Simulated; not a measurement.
AlAg: equation of state with PBE

The system is AlAg.

```xyz
2
Lattice="2.9264 0.0000 0.0000 -1.4632 2.5343 0.0000 0.0000 0.0000 4.4276" Properties=species:S:1:pos:R:3 pbc="T T T"
Ag    1.4632    0.8448    0.0000
Al    0.0000    0.0000    2.2138
```

The cell comes from a database or a generator and needn't be the stable form of this composition.

* Program: an electronic-structure code
* Task: equation of state
* Functional: PBE
* Potentials or basis: built-in PAW
* Cutoff: 420 eV
* Density cutoff: 1680 eV
* k mesh: 10 × 10 × 6
* Occupations: fermi-dirac, width 0.05 eV
* Spin: no spin polarisation

The equilibrium volume is 16.90 Å³/atom. The bulk modulus at fixed shape and positions is 94 GPa and the pressure derivative of the bulk modulus is 5.1.

Energy against volume, from the lowest point:
```csv
volume (Å³/atom),energy (meV/atom)
15.433,44.03
15.762,25.21
16.090,12.00
16.418,3.78
16.747,0.00
17.075,0.17
17.404,3.82
```

All runs of the series together: 8.7 s on 2 threads of Intel(R) Xeon(R) Platinum 8259CL CPU @ 2.50GHz (Skylake/Cascade Lake) (shared host).

Caveat: the cell was scaled at fixed shape and fractional positions, which overstates the stiffness of a crystal with free parameters, most of all of layers and chains.
